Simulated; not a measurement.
# BeSe: the effect of functional

Crystal: BeSe.

```
CELL_PARAMETERS angstrom
0.00000 2.53500 2.53500
2.53500 0.00000 2.53500
2.53500 2.53500 0.00000
ATOMIC_POSITIONS crystal
Se 0.75000 0.75000 0.75000
Be 0.00000 0.00000 0.00000
```

Alike in all runs:

| Property | Result |
| --- | --- |
| Program | unnamed code |
| Task | single point |
| Potentials or basis | all-electron PAW datasets made for the crystal |
| k mesh | 6 × 6 × 6 |
| Occupations | fermi-dirac, width 0.05 eV |
| Spin | no spin polarisation |

One run gave: gap on the mesh 3.36 eV; pressure 4.0 GPa. Which functional did it use?
A. PBE0
B. HSE06
C. PBE

B.

```tsv
functional	cutoff	gap on the mesh (eV)	pressure (GPa)
PBE	220 eV (chosen from the basis error)	2.53	5.4
HSE06	380 eV (chosen from the basis error)	3.36	4.0
PBE0	380 eV (chosen from the basis error)	4.05	4.0
```

A k mesh can miss the band edges.

The runs don't all hold the same shells in valence.

Timing: 3 timed runs behind this (inputs of 2 atoms) took 3.1 to 97 s of wall time each, on one thread of Intel Xeon at 2.7 GHz. The hosts were shared, and the program was a development build.
